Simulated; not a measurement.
# VRu: computed properties

Method: DFT PBE, scalar-relativistic, plane waves, PAW.

Settings: cutoff 420 eV, Γ-centred mesh 14×14×14 on the computed 2-atom cell, Gaussian smearing of 0.10 eV; no spin polarisation.

The structure is relaxed at this level of theory with its symmetry kept. Whether it is the stable form of this composition wasn't checked.

```
CELL_PARAMETERS angstrom
3.00466 0.00000 0.00000
0.00000 3.00466 0.00000
0.00000 0.00000 3.00494
ATOMIC_POSITIONS crystal
V 0.50000 0.50000 0.50000
Ru 0.00000 0.00000 0.00000
```

```json
{
  "Space group": "Pm-3m (No. 221)",
  "Volume per atom": "91.5 bohr³",
  "Formation energy from the elements' standard states (uncorrected)": "-0.222 eV/atom",
  "Kohn–Sham band gap": "none (metal)",
  "Density of states at the Fermi level": "3.11 states/eV per cell",
  "Löwdin character within 0.5 eV of the Fermi level": "V 3d 66 %, Ru 4d 30 %",
  "Bulk modulus": "251 GPa",
  "Its pressure derivative": "4.5",
  "Bader charges (e)": "V (1 in the cell) 1.01, Ru (1 in the cell) -1.01"
}
```

A ferromagnetic start lost its moments in a first run, so spin was left out; other magnetic orders weren't tried.

Time and hardware: 11 of the runs behind this needed 4.7 to 51 s of wall time each (median 26 s), on 1 to 4 threads of Arm Neoverse V2 (where recorded). Among them: PBE fixed-volume relaxation (7 runs), 25 to 34 s each on one thread; PBE single point, 51 s on one thread. Each time covers all that its run computed. Some hosts were shared, and the program was a development build.
